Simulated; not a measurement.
# BiO (R3m): convergence with wavefunction cutoff

Aim: find how far wavefunction cutoff must go before the results for BiO settle, at PBE. This setting moves, with any that are tied to it; all else stays.

Program: an electronic-structure code. These are calculated values, not measurements. Logs are shortened: lines on timing, memory, paths and dates and some standing lists are left out, and cuts for length are marked.

## (1) Starting point

Symmetry: R3m, No. 160, trigonal system. Conventional cell: a = 4.000 Å, b = 4.000 Å, c = 9.367 Å, α = 90.00°, β = 90.00°, γ = 120.00°. Bi (site symmetry 3m) has 4 O at 2.41 to 2.44 Å as nearest neighbours. Around O (site symmetry 3m) lie 4 Bi at 2.41 to 2.44 Å.

The cell comes from a database or a generator and needn't be the stable form of this composition.

## (2) With wavefunction cutoff 400 eV

input.yaml reads:

```yaml
crystal:
  lattice:
    - [1.9998985427, 1.154641962, 3.1223286876]
    - [-1.9998985427, 1.154641962, 3.1223286876]
    - [0.0, -2.309283924, 3.1223286876]
  atoms:
    - { symbol: Bi, position: [0.007272, 0.007272, 0.007272] }
    - { symbol: O, position: [0.267728, 0.267728, 0.267728] }
hamiltonian:
  xc: pbe
  pseudopotentials: { kind: nc }
kpoints:
  mp_grid: { grid: [7, 7, 7] }
scf:
  occupations: { method: fermi_dirac, width: 0.1 }
output:
  forces: true
  stress: true
  eigenvalues: true
basis:
  ecutwfc: "400 eV"
```

Potentials or basis: NC.

Launch:

```console
$ dft run input.yaml --threads 2 --pin off --max-ram 5632MiB --backend cpu --events-out ev --progress --plain --runs-dir out
```

Run time: 3.3 s. Hardware: 2 threads of Arm Neoverse V1, shared host; peak memory 0.24 GiB.

Results:

* Free energy: -2990.3141 eV
* Pressure: -1.2 GPa
* Largest force: 0.014 eV/Å
* Band gap on the k mesh: none (metal or under the smearing width)

## (3) With wavefunction cutoff 500 eV

input.yaml, as its differences from that of step 2:

```diff
@@ -20,2 +20,2 @@
 basis:
-  ecutwfc: "400 eV"
+  ecutwfc: "500 eV"
```

Potentials or basis: NC.

Launch:

```console
$ dft run input.yaml --threads 2 --pin off --max-ram 5632MiB --backend cpu --events-out ev --progress --plain --runs-dir out
```

It took 3.3 s on 2 threads of Arm Neoverse V1, shared host; peak memory 0.27 GiB.

What came out:

* Free energy: -3010.2225 eV
* Pressure: 3.9 GPa
* Largest force: 0.020 eV/Å
* Band gap on the k mesh: none (metal or under the smearing width)

## (4) With wavefunction cutoff 600 eV

input.yaml, as its differences from that of step 3:

```diff
@@ -20,2 +20,2 @@
 basis:
-  ecutwfc: "500 eV"
+  ecutwfc: "600 eV"
```

Launch:

```console
$ dft run input.yaml --threads 2 --pin off --max-ram 5632MiB --backend cpu --events-out ev --progress --plain --runs-dir out
```

Wall time 4.8 s (2 threads of Arm Neoverse V1, shared host); peak memory 0.28 GiB.

What came out:

| Property | Result |
| --- | --- |
| Free energy | -3017.5949 eV |
| Pressure | 1.0 GPa |
| Largest force | 0.025 eV/Å |
| Band gap on the k mesh | none (metal or under the smearing width) |

## (5) With wavefunction cutoff 700 eV

input.yaml, as its differences from that of step 4:

```diff
@@ -20,2 +20,2 @@
 basis:
-  ecutwfc: "600 eV"
+  ecutwfc: "700 eV"
```

Launch:

```console
$ dft run input.yaml --threads 2 --pin off --max-ram 5632MiB --backend cpu --events-out ev --progress --plain --runs-dir out
```

It took 6 s on 2 threads of Arm Neoverse V1, shared host; peak memory 0.31 GiB.

What came out:

* Free energy: -3020.5400 eV
* Pressure: 0.7 GPa
* Band gap on the k mesh: none (metal or under the smearing width)

## (6) With wavefunction cutoff 850 eV

input.yaml, as its differences from that of step 5:

```diff
@@ -20,2 +20,2 @@
 basis:
-  ecutwfc: "700 eV"
+  ecutwfc: "850 eV"
```

Potentials or basis: NC.

Launch:

```console
$ dft run input.yaml --threads 2 --pin off --max-ram 5632MiB --backend cpu --events-out ev --progress --plain --runs-dir out
```

Wall time 7.3 s (2 threads of Arm Neoverse V1, shared host); peak memory 0.34 GiB.

It converged, with:

```
Free energy            : -3022.0912 eV
Pressure               : 0.6 GPa
Band gap on the k mesh : none (metal or under the smearing width)
```

## (7) With wavefunction cutoff 1000 eV

input.yaml, as its differences from that of step 6:

```diff
@@ -20,2 +20,2 @@
 basis:
-  ecutwfc: "850 eV"
+  ecutwfc: "1000 eV"
```

Launch:

```console
$ dft run input.yaml --threads 2 --pin off --max-ram 5632MiB --backend cpu --events-out ev --progress --plain --runs-dir out
```

Wall time 7.3 s (2 threads of Arm Neoverse V1, shared host); peak memory 0.38 GiB.

Results (log left out):

```yaml
Free_energy: -3022.4514 eV
Pressure: 0.5 GPa
Largest_force: 0.004 eV/Å
Band_gap_on_the_k_mesh: none (metal or under the smearing width)
```

## (8) With wavefunction cutoff 1200 eV

input.yaml, as its differences from that of step 7:

```diff
@@ -20,2 +20,2 @@
 basis:
-  ecutwfc: "1000 eV"
+  ecutwfc: "1200 eV"
```

Launch:

```console
$ dft run input.yaml --threads 2 --pin off --max-ram 5632MiB --backend cpu --events-out ev --progress --plain --runs-dir out
```

Wall time 9.3 s (2 threads of Arm Neoverse V1, shared host); peak memory 0.36 GiB.

The run converged. Its results:

```
Free energy            : -3022.5090 eV
Pressure               : 0.5 GPa
Largest force          : 0.004 eV/Å
Band gap on the k mesh : none (metal or under the smearing width)
```

## (9) With wavefunction cutoff 1400 eV

input.yaml, as its differences from that of step 8:

```diff
@@ -20,2 +20,2 @@
 basis:
-  ecutwfc: "1200 eV"
+  ecutwfc: "1400 eV"
```

Potentials or basis: NC.

Launch:

```console
$ dft run input.yaml --threads 2 --pin off --max-ram 5632MiB --backend cpu --events-out ev --progress --plain --runs-dir out
```

Run time: 11 s. Hardware: 2 threads of Arm Neoverse V1, shared host; peak memory 0.4 GiB.

It converged, with:

| Quantity | Value |
| --- | --- |
| Free energy | -3022.5099 eV |
| Pressure | 0.5 GPa |
| Largest force | 0.004 eV/Å |
| Band gap on the k mesh | none (metal or under the smearing width) |

## (10) With wavefunction cutoff 1700 eV

input.yaml, as its differences from that of step 9:

```diff
@@ -20,2 +20,2 @@
 basis:
-  ecutwfc: "1400 eV"
+  ecutwfc: "1700 eV"
```

Potentials or basis: NC.

Launch:

```console
$ dft run input.yaml --threads 2 --pin off --max-ram 5632MiB --backend cpu --events-out ev --progress --plain --runs-dir out
```

Output:

```text
Warning: RAYON_NUM_THREADS=2 ignored (pool sized by the plan → 2); use --threads N
Engine: dft, aarch64-unknown-linux-gnu
Pseudopotentials: kind: nc
Pseudopotential: Bi, nc, valence charge 15, recommended cutoff 897.975746 eV (normal), Bi.nc.paw
Pseudopotential: O, nc, valence charge 6, recommended cutoff 1240 eV (normal), O.nc.paw
Functional definition: PBE
  parameter kappa = 0.804
  parameter beta = 0.06672455060314922
  exchange = pbe_x(kappa = kappa, mu = beta*pi^2/3)
  correlation = pbe_c(beta = beta)
Crystal: 2 atoms, lattice volume = 43.260 Å³
Basis set: ecut = 1700 eV, 6885 PW (Γ), exchange–correlation on 108×108×108 points (8 copies of the dense FFT grid, shifted against one another)
Bands: 15, of which v1, the nominal top of the filled ones, is band 11 counted from 1 (10 counted from 0)
Symmetry: 6 space group operations
Space group: R3m (ITA 160), of the structure as read, at distance tolerance 3.5e-5 Å
k-points: 44 of 343 (time reversal used)
Non-local potential: Bi, projectors of the file, l = 0: 3, l = 1: 3, l = 2: 2, l = 3: 1
Non-local potential: O, projectors of the file, l = 0: 2, l = 1: 2, l = 2: 1
Initial density: superposition of atomic densities (chi_scale 0.1, normalization cell, long waves kept (reshape's long-wave potential 0.00 eV rms))
Initial wavefunctions: pseudopotential atomic-orbital guess
Functional: x = pbe(κ = 0.804, μ = 0.2195149727645171), c = pbe(β = 0.06672455060314922)
SCF iter   1: F=—  HF=-3022.608049 eV  |F-HF|=—  |Δ(HF+E_count)|=         —  Δρ=3.46e-2  dr2=3.43e-1  ethr=3.10e-3  ⟨swp⟩=12.5  Hψ=6370  notcnv=0
preconditioner: auto → Kerker (q_TF=auto, 2.419 Å⁻¹)  [metal: Δε(μ)=0.046 eV  Ē_g=20.529 eV  σ=0.100 eV  W_gap=0.11  n_scr=14 (ndim 8)  ℏωp=25.9 eV  f_vac=0.004  D(μ)=1.65/eV (n_scr^D=14)]
SCF iter   2: F=—  HF=-3022.534698 eV  |F-HF|=—  |Δ(HF+E_count)|=   7.34e-2  Δρ=1.69e-2  dr2=1.28e-1  ethr=1.63e-3  ⟨swp⟩=4.8  Hψ=1761  notcnv=0
SCF iter   3: F=—  HF=-3022.512640 eV  |F-HF|=—  |Δ(HF+E_count)|=   2.21e-2  Δρ=8.61e-3  dr2=2.48e-2  ethr=6.12e-4  ⟨swp⟩=4.5  Hψ=1955  notcnv=0
SCF iter   4: F=—  HF=-3022.509491 eV  |F-HF|=—  |Δ(HF+E_count)|=   3.15e-3  Δρ=1.90e-3  dr2=2.78e-3  ethr=1.18e-4  ⟨swp⟩=4.5  Hψ=1655  notcnv=0
SCF iter   5: F=—  HF=-3022.510037 eV  |F-HF|=—  |Δ(HF+E_count)|=   5.46e-4  Δρ=6.42e-4  dr2=2.68e-4  ethr=1.32e-5  ⟨swp⟩=3.9  Hψ=1537  notcnv=0
SCF iter   6: F=—  HF=-3022.510397 eV  |F-HF|=—  |Δ(HF+E_count)|=   3.60e-4  Δρ=1.69e-4  dr2=1.68e-5  ethr=1.28e-6  ⟨swp⟩=4.1  Hψ=1607  notcnv=0
SCF iter   7: F=—  HF=-3022.510400 eV  |F-HF|=—  |Δ(HF+E_count)|=   2.80e-6  Δρ=5.81e-5  dr2=1.27e-6  ethr=7.98e-8  ⟨swp⟩=4.0  Hψ=1658  notcnv=0
SCF iter   8: F=—  HF=-3022.510400 eV  |F-HF|=—  |Δ(HF+E_count)|=   6.09e-7  Δρ=2.54e-5  dr2=1.87e-7  ethr=6.04e-9  ⟨swp⟩=4.1  Hψ=1812  notcnv=0
SCF iter   9: F=-3022.510400 eV  HF=-3022.510400 eV  |F-HF|=2.18e-8  |Δ(HF+E_count)|=   2.89e-9  Δρ=1.03e-5  dr2=2.93e-8  ethr=4.76e-10  ⟨swp⟩=14.9  Hψ=5768  notcnv=0
SCF 1 converged in 9 iterations: F = -3022.510400 eV  dr2 = 2.93e-8
SCF converged after 9 iterations
Free energy (F): -3022.510400 eV
Harris-Foulkes:  -3022.510400 eV  (|F-HF|=2.18e-8)
Internal energy: -3022.455533 eV  (E = F + TS)
E sigma→0 (E₀):  -3022.482967 eV
Entropy (-TS):   -0.054867 eV (-27.433 meV/atom)
Fermi energy:    10.053730 eV
--- Per-component energies (eV) ---
  E_band       = -115.835846
  E_kinetic    = 1427.596799
  E_local      = -1730.469643  (includes V_loc(G=0)·N_el)
  E_nonlocal   = -538.278567
  E_hartree    = 603.535416
  E_xc         = -1051.455801
  E_vxc        = -481.759357  (∫ρ·V_xc dr)
  E_ewald      = -1733.383738
  E_smearing   = -0.054867  (= −TS)
  E_closure    = -0.000000  (closes the sum)
  Σ components = -3022.510400   (vs F -3022.510400, Δ=0.00e0)
--- Forces (eV/Å), atoms counted from 1 ---
  atom   1  Bi     0.00000000     0.00000000    -0.00439597
  atom   2  O     -0.00000000    -0.00000000     0.00439540
  max |Σ_I F_I| component: 5.66e-7 eV/Å
--- Stress (GPa, compression-positive) ---
        0.545568       0.000000      -0.000000
        0.000000       0.545568      -0.000000
       -0.000000       0.000000       0.266707
  P = ⅓ Tr σ = 0.4526 GPa (4.526 kbar)
--- Band table (eV; the first three rows and the last of 44) ---
  k-point 0: bands = ["-13.8001", "-13.8001", "-13.7809", "-13.7624", "-13.7624", "-9.5519", "-0.2646", "5.7261", "5.7261", "5.9809", "12.1945", "12.1945", "12.4974", "15.4396", "20.0048"]
  k-point 1: bands = ["-13.8113", "-13.7952", "-13.7774", "-13.7623", "-13.7604", "-9.4352", "-0.4624", "5.6183", "5.7483", "5.8832", "11.2093", "12.3687", "12.5294", "16.7468", "19.3905"]
  k-point 2: bands = ["-13.8383", "-13.7898", "-13.7772", "-13.7563", "-13.7459", "-9.1526", "-0.9310", "5.3943", "5.6386", "5.6950", "10.3786", "12.5928", "12.6964", "17.0160", "18.9982"]
  k-point 43: bands = ["-13.8678", "-13.7879", "-13.7833", "-13.7375", "-13.7346", "-8.7753", "-1.0620", "4.1878", "5.0845", "6.1535", "10.4677", "11.6562", "12.5656", "17.2213", "18.8908"]
```

Wall time 14 s (2 threads of Arm Neoverse V1, shared host); peak memory 0.46 GiB.

What came out:

- Free energy: -3022.5104 eV
- Pressure: 0.5 GPa
- Largest force: 0.004 eV/Å
- Band gap on the k mesh: none (metal or under the smearing width)

## (11) The series at a glance

| wavefunction cutoff | energy less the tightest run, at zero smearing (meV/atom) | pressure (GPa) | largest force (eV/Å) | SCF cycles | CPU time (s) | peak memory (GiB) |
| --- | --- | --- | --- | --- | --- | --- |
| 400 eV | 16095.08 | -1.20 | 0.014 | 11 | 6.4 | 0.24 |
| 500 eV | 6142.36 | 3.87 | 0.020 | 9 | 6.5 | 0.27 |
| 600 eV | 2457.01 | 0.97 | 0.025 | 11 | 9.3 | 0.28 |
| 700 eV | 984.79 | 0.74 | 0.000 | 9 | 12 | 0.31 |
| 850 eV | 209.52 | 0.56 | 0.002 | 9 | 14 | 0.34 |
| 1000 eV | 29.51 | 0.46 | 0.004 | 9 | 14 | 0.38 |
| 1200 eV | 0.71 | 0.45 | 0.004 | 9 | 18 | 0.36 |
| 1400 eV | 0.25 | 0.45 | 0.004 | 8 | 21 | 0.4 |
| 1700 eV | 0.00 | 0.45 | 0.004 | 9 | 28 | 0.46 |

Against the tightest run, the energy stays within 1 meV/atom from 1200 eV on; the pressure stays within 0.1 GPa from 1000 eV on; the largest force stays within 0.005 eV/Å from 700 eV on. The tightest run that finished is the yardstick and may itself not be fully converged.

Caveats: spin-orbit coupling is left out, which moves the levels of the heavy elements; an odd number of electrons without spin polarisation forces a metal; a magnetic or distorted state may lie lower.
